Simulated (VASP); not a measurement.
# CsPbBr₃: on-the-fly training of a machine-learned force field

CsPbBr₃, Pm-3m (no. 221), 40 atoms in the cell. PBEsol, machine-learned force field (on-the-fly training); PAW potentials Pb, Cs_sv, Br (PBE set).

Atoms in the training cell: 40; Temperature the field is meant for (K): 300; Ensemble of the training: NpT, Langevin, temperature ramp.

## Input

INCAR:
```
SYSTEM = CsPbBr3
ALGO = Normal
EDIFF = 1E-6
ENCUT = 290
GGA = PS
IBRION = 0
ISIF = 3
ISMEAR = 0
ISYM = 0
LANGEVIN_GAMMA = 10 10 10
LANGEVIN_GAMMA_L = 5
LASPH = .True.
LCHARG = .False.
LREAL = Auto
LWAVE = .False.
MDALGO = 3
ML_LMLFF = .True.
ML_MB = 1200
ML_MCONF = 600
ML_MODE = train
NCORE = 4
NELM = 80
NELMIN = 4
NSW = 3000
NWRITE = 0
PMASS = 100
POTIM = 3
PREC = Normal
RANDOM_SEED = 786107 0 0
SIGMA = 0.05
TEBEG = 90
TEEND = 390
```

KPOINTS:
```
k-points
0
Gamma
  1 1 1
```

POSCAR:
```
CsPbBr3
1.0
   11.740000000000      0.000000000000      0.000000000000
    0.000000000000     11.740000000000      0.000000000000
    0.000000000000      0.000000000000     11.740000000000
Pb Cs Br
8 8 24
Direct
    0.245901542971      0.243231555389      0.248730690177
    0.252148783159      0.255806029979      0.750560680065
    0.247175567357      0.745989197502      0.253826639373
    0.258354938891      0.751394048258      0.743696787066
    0.745102562834      0.258177269620      0.251036877890
    0.741147522100      0.249572251144      0.744055063168
    0.746783876862      0.747505932760      0.246354446142
    0.752828169354      0.749677584471      0.746987574490
    0.002093549369      0.004241168520     -0.008397053005
   -0.001312079010     -0.005012337424      0.499115049958
   -0.006589874345      0.500105743070     -0.000193623889
   -0.001555388846      0.494644327913      0.497975177187
    0.494422509872     -0.006926109435      0.001148819757
    0.494330409176      0.005981070364      0.503662287849
    0.489789693224      0.501390777868     -0.005630579017
    0.500168946611      0.500222991444      0.489837667181
    0.248807039913      0.248692725564      0.004916527420
    0.243961941356      0.253771934742      0.494383444141
    0.248306860855      0.745704566431      0.007404078138
    0.252903985178      0.762427934427      0.503280662925
    0.754318531859      0.254296505330     -0.003100229315
    0.749642103339      0.256901476326      0.497973335101
    0.750964903908      0.749891532570      0.003113542553
    0.748135049019      0.749221319138      0.501238746654
    0.250526523706     -0.004420644359      0.254578107546
    0.243363809839     -0.006138580318      0.743445527454
    0.254941936690      0.498157027075      0.245037292784
    0.244194098496      0.502152288607      0.744608991503
    0.743498748500      0.003137954323      0.243883946880
    0.748352104851     -0.000034556424      0.747724010050
    0.749723540230      0.506842113283      0.247358292235
    0.743564017927      0.490612883960      0.748953495144
   -0.001800291365      0.251354808724      0.247627370060
   -0.002446193167      0.246313548137      0.747343646819
    0.000818875841      0.748056118941      0.250513331445
    0.009716459285      0.752448644723      0.741945026344
    0.508859606059      0.251777565775      0.245188688485
    0.504635684622      0.250090233105      0.746855782625
    0.496762305321      0.744922835825      0.250245923257
    0.505462436254      0.748338745662      0.752150719549
```

Commands:
```
cat potpaw_PBE.64/Pb/POTCAR potpaw_PBE.64/Cs_sv/POTCAR potpaw_PBE.64/Br/POTCAR > POTCAR
# POSCAR: the crystal's sites, moved at random by about 0.06 A along each axis
mpirun -np 4 vasp_gam > vasp.out
cp ML_ABN ../ML_AB.train
cp ML_FFN ../ML_FF.train
```

## Result

- MD steps with a DFT calculation: 323
- MD steps: 3000
- Force error on the training data while learning (meV/Å): 24.7
- Energy error on the training data while learning (meV/atom): 0.874
- Last threshold of the force error (eV/Å): 0.0178

Errors on the training data as learning went on:

| MD step | Energy (meV/atom) | Forces (meV/Å) | Stress (kbar) |
|---|---|---|---|
| 1 | 0.921 | 14.2 | 17.65 |
| 9 | 0.008 | 6.2 | 0.08 |
| 37 | 0.025 | 5.7 | 0.14 |
| 79 | 0.090 | 7.5 | 0.26 |
| 139 | 0.088 | 9.2 | 0.32 |
| 398 | 0.319 | 11.5 | 0.25 |
| 655 | 0.519 | 14.3 | 0.22 |
| 865 | 0.670 | 16.0 | 0.24 |
| 1176 | 0.659 | 17.3 | 0.30 |
| 1577 | 0.760 | 18.8 | 0.28 |
| 1910 | 0.811 | 20.4 | 0.29 |
| 2311 | 0.775 | 21.7 | 0.33 |
| 2689 | 0.806 | 23.2 | 0.33 |
| 3000 | 0.874 | 24.7 | 0.33 |

DFT calculations in each fifth of the run: 82, 64, 60, 55, 62.

ML_LOGFILE:
```
ML_LOGFILE 0.2.5

* MEMORY INFORMATION ********************

Estimated memory consumption for ML force field generation (MB):

Persistent allocations for force field  :    881.4
|
|-- CMAT for basis  :    125.8
|-- SINV for basis  :     21.3
|-- FMAT for basis  :    614.7
|-- DESC for basis  :     20.8
|-- DESC product matrix  :     10.8

Persistent allocations for ab initio data     :      2.1
|
|-- Ab initio data  :      2.0
|-- Ab initio data (new)  :      0.1

Temporary allocations for sparsification  :    208.6
|
|-- SVD matrices  :    208.5

Other temporary allocations  :     80.3
|
|-- Descriptors  :      7.2
|-- Regression  :     67.6
|-- Prediction  :      5.5

Total memory consumption  :   1203.8

********************

* MACHINE LEARNING SETTINGS ********************

General settings
------------------------------------------------------------
Machine learning operation mode in strings (supertag)  :         train (I) ML_MODE
Machine learning operation mode  :             0     ML_ISTART
Machine learning force field type  :        kernel     ML_TYPE
Controls the verbosity of the output at each MD step when machine learning is used  :             1     ML_OUTPUT_MODE
[... 437 lines left out ...]

Program part                                         system clock (sec)       cpu time (sec)
---------------------------------------------------|--------------------|-------------------
Setup (file I/O, parameters,...)                   |              0.448 |              0.449
Descriptor and design matrix                       |            204.556 |            204.222
Sparsification of configurations                   |             50.018 |             49.952
Regression                                         |             76.603 |             76.476
Prediction                                         |            344.262 |            343.377
---------------------------------------------------|--------------------|-------------------
TOTAL                                              |            675.886 |            674.476

********************
```

Limits: These errors are on the data that the field was fitted to, not on fresh structures.

VASP 6.6.1 took 5653 s on 4 cores (Intel Xeon 6975P-C (Granite Rapids)), a shared host.
